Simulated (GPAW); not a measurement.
# TiAl3 (Pmm2) in GPAW: a series of runs

One crystal, TiAl3, is run at these levels: PBEsol, PBEsol+D3; tasks: relaxation of cell and atoms.

All numbers are computed with GPAW 26.7.0; they aren't measurements. Logs are shortened: lines on timing, memory, paths and dates and some standing lists are left out, and cuts for length are marked. The log counts tension as positive stress, the text compression.

### 1 The crystal as given

Symmetry: Pmm2, No. 25, orthorhombic system. Conventional cell: a = 2.840 Å, b = 4.681 Å, c = 4.901 Å, α = 90.00°, β = 90.00°, γ = 90.00°. Ti (site symmetry mm2) has 10 Al at 2.83 to 2.85 Å and 2 Ti at 2.84 Å as nearest neighbours. Al (site symmetry mm2) has 10 Al at 2.81 to 2.86 Å and 2 Ti at 2.85 Å as nearest neighbours. Around Al (site symmetry mm2) lie 8 Al at 2.81 to 2.86 Å and 4 Ti at 2.85 Å. Al (site symmetry mm2) has 4 Ti at 2.83 to 2.84 Å and 8 Al at 2.84 to 2.86 Å as nearest neighbours.

The cell comes from a database or a generator and needn't be the stable form of this composition.

### 2 Relaxation of cell and atoms, PBEsol

Contents of run.py:

```python
from ase import Atoms
from ase.filters import FrechetCellFilter
from ase.io import write
from ase.optimize import BFGS
from gpaw import GPAW, PW, setup_paths

setup_paths.insert(0, '.')

atoms = Atoms(['Ti', 'Al', 'Al', 'Al'],
              cell=[[2.839677, 0.0, 0.0],
                    [0.0, 4.681264, 0.0],
                    [0.0, 0.0, 4.900742]],
              scaled_positions=[[0.0, 0.5, 0.165916],
                                [0.0, 0.0, 0.8359],
                                [0.5, 0.0, 0.330912],
                                [0.5, 0.5, 0.667271]],
              pbc=True)

calc = GPAW(mode=PW(600),
            xc='PBEsol',
            kpts={'size': (7, 4, 4), 'gamma': True},
            occupations={'name': 'fermi-dirac', 'width': 0.05},
            nbands=23,
            convergence={'density': 1e-05, 'forces': 0.0001},
            maxiter=150,
            txt='gpaw.txt')
atoms.calc = calc
opt = BFGS(FrechetCellFilter(atoms), trajectory='relax.traj', logfile='-')
done = opt.run(fmax=0.02, steps=60)
calc.write('gs.gpw')
write('result.traj', atoms)
print('Converged:', done)
print('Cell:', atoms.cell.cellpar().round(4))
print('Volume:', round(atoms.get_volume(), 4))
print(atoms.get_scaled_positions().round(5))
```

Potentials or basis: PAW data sets generated in the run's folder for this functional, pw.

Run with:

```bash
$ gpaw-setup -f PBEsol Al Ti
$ OMP_NUM_THREADS=1 python run.py
```

gpaw.txt:

```text
__  _  _
 | _ |_)|_||  |
 |__||  | ||/\| - 26.7.0

Input parameters:
  mode=PW(ecut=600.0),
  convergence={'density': 1e-05, 'forces': 0.0001},
  kpts=MonkhorstPack(size=(7, 4, 4), gamma=True),
  maxiter=150,
  nbands=23,
  occupations=Occupations(name='fermi-dirac', width=0.05),
  xc=XC(name='PBEsol')

Diagonalizing LCAO Hamiltonian
Converting LCAO to pw mode
    .------.
   /|      |
  / |      |
 *  | Al   |
 Al |      |
 |  |      |
 |  .------.
 | TiAl   /
 |/      /
 *------*

Atoms  # Å, Bohr magnetons
|   | symbol |        x |        y |        z |    initial magnetic moments |
|---|--------|----------|----------|----------|-----------------------------|
| 0 |     Ti | 0.000000 | 2.340632 | 0.813112 | ( 0.0000,  0.0000,  0.0000) |
| 1 |     Al | 0.000000 | 0.000000 | 4.096530 | ( 0.0000,  0.0000,  0.0000) |
| 2 |     Al | 1.419839 | 0.000000 | 1.621714 | ( 0.0000,  0.0000,  0.0000) |
| 3 |     Al | 1.419839 | 2.340632 | 3.270123 | ( 0.0000,  0.0000,  0.0000) |

Unit cell  # Å
| periodic |        x |        y |        z |  lengths |    angles |
|----------|----------|----------|----------|----------|-----------|
|      yes | 2.839677 | 0.000000 | 0.000000 | 2.839677 | 90.000000 |
|      yes | 0.000000 | 4.681264 | 0.000000 | 4.681264 | 90.000000 |
|      yes | 0.000000 | 0.000000 | 4.900742 | 4.900742 | 90.000000 |

Number of symmetries: 4
Symmetry operations  # r_c * U_cc + t_c -> r_c
|   | kind |            matrix            |
|---|------|------------------------------|
| 0 |  E   |  1, 0, 0,  0, 1, 0,  0, 0, 1 |
| 1 |  σ   |  1, 0, 0,  0,-1, 0,  0, 0, 1 |
| 2 |  σ   | -1, 0, 0,  0, 1, 0,  0, 0, 1 |
| 3 |  C2  | -1, 0, 0,  0,-1, 0,  0, 0, 1 |
[... 193 lines left out ...]
No gap
No difference between direct/indirect transitions

Stress tensor  # eV/Ang^3
|        x |        y |        z |
|----------|----------|----------|
| 0.005890 | 0.000000 | 0.000000 |
| 0.000000 | 0.025039 | 0.000000 |
| 0.000000 | 0.000000 | 0.014709 |

Forces  # eV/Ang
|       x |       y |        z |
|---------|---------|----------|
| 0.00000 | 0.00000 | -0.05289 |  # Ti   0
| 0.00000 | 0.00000 |  0.06936 |  # Al   1
| 0.00000 | 0.00000 | -0.05717 |  # Al   2
| 0.00000 | 0.00000 |  0.04069 |  # Al   3

Interpolating wave functions to new cell
    .------.
   /|      |
  / |      |
 *  | Al   |
 Al |      |
 |  |      |
 |  .------.
 | TiAl   /
 |/      /
 *------*

Atoms  # Å, Bohr magnetons
|   | symbol |        x |        y |        z |    initial magnetic moments |
|---|--------|----------|----------|----------|-----------------------------|
| 0 |     Ti | 0.000000 | 2.337226 | 0.811661 | ( 0.0000,  0.0000,  0.0000) |
| 1 |     Al | 0.000000 | 0.000000 | 4.094017 | ( 0.0000,  0.0000,  0.0000) |
| 2 |     Al | 1.419352 | 0.000000 | 1.619511 | ( 0.0000,  0.0000,  0.0000) |
| 3 |     Al | 1.419352 | 2.337226 | 3.267907 | ( 0.0000,  0.0000,  0.0000) |

Unit cell  # Å
| periodic |        x |        y |        z |  lengths |    angles |
|----------|----------|----------|----------|----------|-----------|
|      yes | 2.838704 | 0.000000 | 0.000000 | 2.838704 | 90.000000 |
|      yes | 0.000000 | 4.674451 | 0.000000 | 4.674451 | 90.000000 |
|      yes | 0.000000 | 0.000000 | 4.896551 | 4.896551 | 90.000000 |

Number of symmetries: 4
Symmetry operations  # r_c * U_cc + t_c -> r_c
|   | kind |            matrix            |
|---|------|------------------------------|
| 0 |  E   |  1, 0, 0,  0, 1, 0,  0, 0, 1 |
| 1 |  σ   |  1, 0, 0,  0,-1, 0,  0, 0, 1 |
| 2 |  σ   | -1, 0, 0,  0, 1, 0,  0, 0, 1 |
| 3 |  C2  | -1, 0, 0,  0,-1, 0,  0, 0, 1 |
[... 190 lines left out ...]
No gap
No difference between direct/indirect transitions

Stress tensor  # eV/Ang^3
|        x |        y |        z |
|----------|----------|----------|
| 0.004642 | 0.000000 | 0.000000 |
| 0.000000 | 0.023153 | 0.000000 |
| 0.000000 | 0.000000 | 0.013101 |

Forces  # eV/Ang
|       x |       y |        z |
|---------|---------|----------|
| 0.00000 | 0.00000 | -0.04354 |  # Ti   0
| 0.00000 | 0.00000 |  0.05787 |  # Al   1
[... 23 lines left out ...]

Number of symmetries: 4
Symmetry operations  # r_c * U_cc + t_c -> r_c
|   | kind |            matrix            |
|---|------|------------------------------|
| 0 |  E   |  1, 0, 0,  0, 1, 0,  0, 0, 1 |
| 1 |  σ   |  1, 0, 0,  0,-1, 0,  0, 0, 1 |
| 2 |  σ   | -1, 0, 0,  0, 1, 0,  0, 0, 1 |
| 3 |  C2  | -1, 0, 0,  0,-1, 0,  0, 0, 1 |
[... 453 lines left out ...]
Atoms  # Å, Bohr magnetons
|   | symbol |         x |         y |        z |    initial magnetic moments |
|---|--------|-----------|-----------|----------|-----------------------------|
| 0 |     Ti |  0.000000 |  2.302436 | 0.804442 | ( 0.0000,  0.0000,  0.0000) |
| 1 |     Al | -0.000000 | -0.000000 | 4.070108 | ( 0.0000,  0.0000,  0.0000) |
| 2 |     Al |  1.419271 | -0.000000 | 1.604927 | ( 0.0000,  0.0000,  0.0000) |
| 3 |     Al |  1.419271 |  2.302436 | 3.249461 | ( 0.0000,  0.0000,  0.0000) |

Unit cell  # Å
| periodic |         x |         y |         z |  lengths |    angles |
|----------|-----------|-----------|-----------|----------|-----------|
|      yes |  2.838541 |  0.000000 | -0.000000 | 2.838541 | 90.000000 |
|      yes | -0.000000 |  4.604873 |  0.000000 | 4.604873 | 90.000000 |
|      yes |  0.000000 | -0.000000 |  4.864474 | 4.864474 | 90.000000 |

Number of symmetries: 4
Symmetry operations  # r_c * U_cc + t_c -> r_c
|   | kind |            matrix            |
|---|------|------------------------------|
| 0 |  E   |  1, 0, 0,  0, 1, 0,  0, 0, 1 |
| 1 |  σ   |  1, 0, 0,  0,-1, 0,  0, 0, 1 |
| 2 |  σ   | -1, 0, 0,  0, 1, 0,  0, 0, 1 |
| 3 |  C2  | -1, 0, 0,  0,-1, 0,  0, 0, 1 |
[... 215 lines left out ...]
Atoms  # Å, Bohr magnetons
|   | symbol |        x |        y |        z |    initial magnetic moments |
|---|--------|----------|----------|----------|-----------------------------|
| 0 |     Ti | 0.000000 | 2.297958 | 0.806512 | ( 0.0000,  0.0000,  0.0000) |
| 1 |     Al | 0.000000 | 0.000000 | 4.068117 | ( 0.0000,  0.0000,  0.0000) |
| 2 |     Al | 1.421469 | 0.000000 | 1.606086 | ( 0.0000,  0.0000,  0.0000) |
| 3 |     Al | 1.421469 | 2.297958 | 3.249521 | ( 0.0000,  0.0000,  0.0000) |

Unit cell  # Å
| periodic |         x |        y |        z |  lengths |    angles |
|----------|-----------|----------|----------|----------|-----------|
|      yes |  2.842938 | 0.000000 | 0.000000 | 2.842938 | 90.000000 |
|      yes | -0.000000 | 4.595917 | 0.000000 | 4.595917 | 90.000000 |
|      yes |  0.000000 | 0.000000 | 4.865124 | 4.865124 | 90.000000 |

Number of symmetries: 4
Symmetry operations  # r_c * U_cc + t_c -> r_c
|   | kind |            matrix            |
|---|------|------------------------------|
| 0 |  E   |  1, 0, 0,  0, 1, 0,  0, 0, 1 |
| 1 |  σ   |  1, 0, 0,  0,-1, 0,  0, 0, 1 |
| 2 |  σ   | -1, 0, 0,  0, 1, 0,  0, 0, 1 |
| 3 |  C2  | -1, 0, 0,  0,-1, 0,  0, 0, 1 |
[... 134 lines left out ...]
SCF iterations
|iter     | |      energy | eigst |  dens |force |
|---------|-|-------------|-------|-------|------|
|iter:   1| |  -20.414542 | -2.13 |       |      |
|iter:   2| |  -20.413912 | -4.66 | -2.35 |      |
|iter:   3| |  -20.412689c| -4.03 | -2.44 |      |
|iter:   4| |  -20.412579c| -5.36 | -2.87 |      |
|iter:   5| |  -20.412568c| -6.34 | -3.15 |      |
|iter:   6| |  -20.412560c| -6.49 | -3.39 |      |
|iter:   7| |  -20.412560c| -7.83c| -4.10 |      |
|iter:   8| |  -20.412560c| -8.18c| -4.66 |      |
|iter:   9| |  -20.412560c| -8.76c| -5.15c|      |
|iter:  10| |  -20.412560c| -9.63c| -5.69c|-3.72 |
|iter:  11| |  -20.412560c|-10.11c| -6.29c|-4.55c|

Converged in 11 steps
Energy contributions relative to reference atoms: (reference = -42968.130828)

Energy contributions:
  Kinetic:          23.183638
  Coulomb:         -16.032447
  Zero:             -0.037462
  External:          0.000000
  Xc:              -27.518352
  Entropy:          -0.015874
  Spinorbit:         0.000000
  ----------------------------
  Free energy:     -20.420497
  Extrapolated:    -20.412560
[... 28 lines left out ...]
No gap
No difference between direct/indirect transitions

Stress tensor  # eV/Ang^3
|         x |        y |        z |
|-----------|----------|----------|
| -0.001680 | 0.000000 | 0.000000 |
|  0.000000 | 0.001881 | 0.000000 |
|  0.000000 | 0.000000 | 0.000159 |

Forces  # eV/Ang
|       x |       y |        z |
|---------|---------|----------|
| 0.00000 | 0.00000 | -0.02312 |  # Ti   0
| 0.00000 | 0.00000 |  0.01726 |  # Al   1
| 0.00000 | 0.00000 | -0.03590 |  # Al   2
| 0.00000 | 0.00000 |  0.04173 |  # Al   3
[... 7 lines left out ...]
Atoms  # Å, Bohr magnetons
|   | symbol |         x |         y |        z |    initial magnetic moments |
|---|--------|-----------|-----------|----------|-----------------------------|
| 0 |     Ti | -0.000000 |  2.294260 | 0.806783 | ( 0.0000,  0.0000,  0.0000) |
| 1 |     Al |  0.000000 | -0.000000 | 4.066526 | ( 0.0000,  0.0000,  0.0000) |
| 2 |     Al |  1.422648 | -0.000000 | 1.605416 | ( 0.0000,  0.0000,  0.0000) |
| 3 |     Al |  1.422648 |  2.294260 | 3.249531 | ( 0.0000,  0.0000,  0.0000) |

Unit cell  # Å
| periodic |         x |         y |         z |  lengths |    angles |
|----------|-----------|-----------|-----------|----------|-----------|
|      yes |  2.845295 | -0.000000 |  0.000000 | 2.845295 | 90.000000 |
|      yes | -0.000000 |  4.588520 | -0.000000 | 4.588520 | 90.000000 |
|      yes |  0.000000 | -0.000000 |  4.864135 | 4.864135 | 90.000000 |

Number of symmetries: 4
Symmetry operations  # r_c * U_cc + t_c -> r_c
|   | kind |            matrix            |
|---|------|------------------------------|
| 0 |  E   |  1, 0, 0,  0, 1, 0,  0, 0, 1 |
| 1 |  σ   |  1, 0, 0,  0,-1, 0,  0, 0, 1 |
| 2 |  σ   | -1, 0, 0,  0, 1, 0,  0, 0, 1 |
| 3 |  C2  | -1, 0, 0,  0,-1, 0,  0, 0, 1 |
[... 211 lines left out ...]
         TAl

Atoms  # Å, Bohr magnetons
|   | symbol |         x |        y |        z |    initial magnetic moments |
|---|--------|-----------|----------|----------|-----------------------------|
| 0 |     Ti | -0.000000 | 2.292548 | 0.806380 | ( 0.0000,  0.0000,  0.0000) |
| 1 |     Al |  0.000000 | 0.000000 | 4.066160 | ( 0.0000,  0.0000,  0.0000) |
| 2 |     Al |  1.423219 | 0.000000 | 1.604353 | ( 0.0000,  0.0000,  0.0000) |
| 3 |     Al |  1.423219 | 2.292548 | 3.250261 | ( 0.0000,  0.0000,  0.0000) |

Unit cell  # Å
| periodic |         x |        y |         z |  lengths |    angles |
|----------|-----------|----------|-----------|----------|-----------|
|      yes |  2.846437 | 0.000000 | -0.000000 | 2.846437 | 90.000000 |
|      yes | -0.000000 | 4.585095 |  0.000000 | 4.585095 | 90.000000 |
|      yes |  0.000000 | 0.000000 |  4.863584 | 4.863584 | 90.000000 |
[... 198 lines left out ...]
No gap
No difference between direct/indirect transitions

Stress tensor  # eV/Ang^3
|         x |         y |         z |
|-----------|-----------|-----------|
| -0.001151 |  0.000000 |  0.000000 |
|  0.000000 | -0.000691 |  0.000000 |
|  0.000000 |  0.000000 | -0.000626 |

Forces  # eV/Ang
|       x |        y |        z |
|---------|----------|----------|
| 0.00000 | -0.00000 | -0.01613 |  # Ti   0
| 0.00000 |  0.00000 |  0.01179 |  # Al   1
| 0.00000 | -0.00000 | -0.03084 |  # Al   2
| 0.00000 |  0.00000 |  0.03513 |  # Al   3
[... 5 lines left out ...]
         TAl

Atoms  # Å, Bohr magnetons
|   | symbol |         x |        y |        z |    initial magnetic moments |
|---|--------|-----------|----------|----------|-----------------------------|
| 0 |     Ti | -0.000000 | 2.291381 | 0.805714 | ( 0.0000,  0.0000,  0.0000) |
| 1 |     Al |  0.000000 | 0.000000 | 4.066625 | ( 0.0000,  0.0000,  0.0000) |
| 2 |     Al |  1.423971 | 0.000000 | 1.602784 | ( 0.0000,  0.0000,  0.0000) |
| 3 |     Al |  1.423971 | 2.291381 | 3.252308 | ( 0.0000,  0.0000,  0.0000) |

Unit cell  # Å
| periodic |         x |        y |         z |  lengths |    angles |
|----------|-----------|----------|-----------|----------|-----------|
|      yes |  2.847941 | 0.000000 | -0.000000 | 2.847941 | 90.000000 |
|      yes | -0.000000 | 4.582763 |  0.000000 | 4.582763 | 90.000000 |
|      yes |  0.000000 | 0.000000 |  4.863723 | 4.863723 | 90.000000 |
[... 199 lines left out ...]
No gap
No difference between direct/indirect transitions

Stress tensor  # eV/Ang^3
|         x |         y |         z |
|-----------|-----------|-----------|
| -0.000767 |  0.000000 | -0.000000 |
|  0.000000 | -0.001114 |  0.000000 |
| -0.000000 |  0.000000 | -0.000594 |

Forces  # eV/Ang
|       x |        y |        z |
|---------|----------|----------|
| 0.00000 | -0.00000 | -0.00212 |  # Ti   0
| 0.00000 |  0.00000 |  0.00097 |  # Al   1
| 0.00000 | -0.00000 | -0.01794 |  # Al   2
| 0.00000 |  0.00000 |  0.01906 |  # Al   3

# Writing to gs.gpw (mode='')
```

It took 4.5 min on 1 thread of Arm Neoverse V1, shared host; peak memory 0.32 GiB.

Results:

| Item | Value |
| --- | --- |
| Free energy | -20.4207 eV |
| Relaxed volume | 15.87 Å³/atom |
| Relaxed cell | a = 2.848 Å, b = 4.583 Å, c = 4.864 Å, α = 90.00°, β = 90.00°, γ = 90.00° |
| Space group after relaxing (to 0.05 Å) | Pmm2 (No. 25) |
| Energy gained by relaxing | 4.7 meV/atom |
| Ionic steps | 9 |
| Pressure after relaxing | 0.1 GPa |
| Largest force after relaxing | 0.019 eV/Å |
| Band gap on the k mesh | none (metal or under the smearing width) |

Forces on the atoms (eV/Å):
```
Ti   0.000  0.000 -0.002
Al   0.000  0.000  0.001
Al   0.000  0.000 -0.018
Al   0.000  0.000  0.019
```

The path:
| step | energy change (eV) | largest force (eV/Å) | pressure (GPa) | volume (Å³) |
| --- | --- | --- | --- | --- |
| 1 | 0.0000 | 0.0694 | -2.44 | 65.15 |
| 2 | -0.0032 | 0.0579 | -2.18 | 64.97 |
| 3 | -0.0162 | 0.0604 | 0.39 | 63.35 |
| 4 | -0.0166 | 0.0484 | 0.26 | 63.43 |
| 5 | -0.0180 | 0.0232 | -0.03 | 63.58 |
| 6 | -0.0185 | 0.0417 | -0.02 | 63.57 |
| 7 | -0.0185 | 0.0430 | 0.08 | 63.50 |
| 8 | -0.0186 | 0.0351 | 0.13 | 63.48 |
| 9 | -0.0187 | 0.0191 | 0.13 | 63.48 |

Final structure:
```yaml
crystal:
  lattice:
    - [2.84794, 0.00000, 0.00000]
    - [0.00000, 4.58276, 0.00000]
    - [0.00000, 0.00000, 4.86372]
  atoms:
    - { symbol: Ti, position: [0.00000, 0.50000, 0.16566] }
    - { symbol: Al, position: [0.00000, 0.00000, 0.83611] }
    - { symbol: Al, position: [0.50000, 0.00000, 0.32954] }
    - { symbol: Al, position: [0.50000, 0.50000, 0.66869] }
```

Caveat: the real-space grid changes only in steps as the cell moves.

### 3 Relaxation of cell and atoms, PBEsol+D3

run.py, as its differences from that of step 2:

```diff
@@ -1,2 +1,3 @@
 from ase import Atoms
+from ase.calculators.mixing import SumCalculator
 from ase.filters import FrechetCellFilter
@@ -4,2 +5,3 @@
 from ase.optimize import BFGS
+from dftd3.ase import DFTD3
 from gpaw import GPAW, PW, setup_paths
@@ -26,3 +28,3 @@
             txt='gpaw.txt')
-atoms.calc = calc
+atoms.calc = SumCalculator([calc, DFTD3(method='pbesol', damping='d3zero')])
 opt = BFGS(FrechetCellFilter(atoms), trajectory='relax.traj', logfile='-')
```

Potentials or basis: PAW data sets generated in the run's folder for this functional, pw.

Run with:

```bash
$ gpaw-setup -f PBEsol Al Ti
$ OMP_NUM_THREADS=1 python run.py
```

Wall time 4.7 min (1 thread of Arm Neoverse V1, shared host); peak memory 0.36 GiB.

It converged, with:

- Free energy: -21.2946 eV
- Relaxed volume: 15.47 Å³/atom
- Relaxed cell: a = 2.822 Å, b = 4.548 Å, c = 4.823 Å, α = 90.00°, β = 90.00°, γ = 90.00°
- Space group after relaxing (to 0.05 Å): Pmm2 (No. 25)
- Energy gained by relaxing: 13.6 meV/atom
- Ionic steps: 10
- Pressure after relaxing: 0.1 GPa
- Largest force after relaxing: 0.016 eV/Å
- Band gap on the k mesh: none (metal or under the smearing width)
- Dispersion energy per atom: -0.223 eV

Forces on the atoms (eV/Å):
```
Ti   0.000  0.000 -0.002
Al   0.000  0.000  0.003
Al   0.000  0.000 -0.016
Al   0.000  0.000  0.015
```

The path:
| step | energy change (eV) | largest force (eV/Å) | pressure (GPa) | volume (Å³) |
| --- | --- | --- | --- | --- |
| 1 | 0.0000 | 0.0524 | -4.96 | 65.15 |
| 2 | -0.0106 | 0.0421 | -4.47 | 64.80 |
| 3 | -0.0514 | 0.0653 | 0.46 | 61.74 |
| 4 | -0.0522 | 0.0494 | 0.12 | 61.92 |
| 5 | -0.0529 | 0.0287 | -0.07 | 62.02 |
| 6 | -0.0538 | 0.0341 | -0.18 | 62.07 |
| 7 | -0.0540 | 0.0488 | -0.07 | 62.01 |
| 8 | -0.0541 | 0.0464 | 0.07 | 61.93 |
| 9 | -0.0542 | 0.0342 | 0.14 | 61.89 |
| 10 | -0.0543 | 0.0160 | 0.14 | 61.89 |

Final structure:
```xyz
4
Lattice="2.8217 0.0000 0.0000 0.0000 4.5475 0.0000 0.0000 0.0000 4.8235" Properties=species:S:1:pos:R:3 pbc="T T T"
Ti    0.0000    2.2738    0.8002
Al    0.0000    0.0000    4.0297
Al    1.4108    0.0000    1.5920
Al    1.4108    2.2738    3.2250
```

Levels at points of the mesh, in eV from the Fermi level:
```csv
k point,band 9,band 10,band 11,band 12,band 13,band 14
"(0.00, 0.00, 0.00)",-2.57,-0.83,-0.36,2.38,2.44,3.00
"(0.00, 0.00, 0.50)",-1.94,-0.94,-0.30,2.25,2.38,2.45
"(0.00, 0.50, 0.00)",-2.04,-1.50,-0.08,2.24,2.39,2.91
"(0.00, 0.50, 0.50)",-0.17,0.03,0.78,2.28,2.29,3.88
```

Caveat: the real-space grid changes only in steps as the cell moves; pairwise dispersion overbinds metals, which lowers pressure and volume.
